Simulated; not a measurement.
Crystal: CrB.

```
Cr B
1.0
     1.48450   -3.92900    0.00000
     1.48450    3.92900    0.00000
     0.00000    0.00000    2.93200
Cr B
2 2
Direct
  0.14450 0.85550 0.25000
  0.85550 0.14450 0.75000
  0.43500 0.56500 0.25000
  0.56500 0.43500 0.75000
```

Base run:

| Property | Result |
| --- | --- |
| Program | unnamed code |
| Functional | PBEsol |
| Potentials or basis | built-in PAW |
| Cutoff | 420 eV (not typed: the program's choice for these potentials) |
| k mesh | 8 × 8 × 8 |
| Occupations | fermi-dirac, width 0.05 eV |
| Spin | collinear spin, ferromagnetic start |
| Starting moments | [2.25, 2.25, 0.0, 0.0] μB |
| Fixed moment | 4.5 μB |

Its results: pressure 13.8 GPa; site moments Cr +1.95; B -0.04 μB; largest force 0.662 eV/Å.

Question: The run is repeated on the same cell with these changes: fixed moment from 4.5 μB to 12 μB; moments at the start from [2.25, 2.25, 0.0, 0.0] to [6.0, 6.0, 0.0, 0.0]. What comes out?

Answer: Pressure 137.4 GPa; site moments Cr +3.68; B +0.59 μB; largest force 2.339 eV/Å.

Caveats: the total moment is fixed, so each spin has its own Fermi level; the PAW data sets come from PBE, with cores solved anew for the run's functional, which leaves a small shift of forces and pressure; the thresholds are loose for stress; the pressure on the cell as given is tens of GPa (some runs); forces of over 1 eV/Å show positions far from the minimum, so gaps and moduli don't describe the material at rest (some runs).

Cost: of two timed runs behind this (PBEsol single point; inputs of 4 atoms), the shorter needed 12 s of wall time and the longer 13 s, on 2 threads of Intel Xeon at 2.5 GHz (Skylake/Cascade Lake). Launch command: `dft run input.yaml --threads 2 --pin off --max-ram 5632MiB --backend cpu --events-out ev --progress --plain --runs-dir out`. The hosts were shared, so the times are rough. The program was a development build.
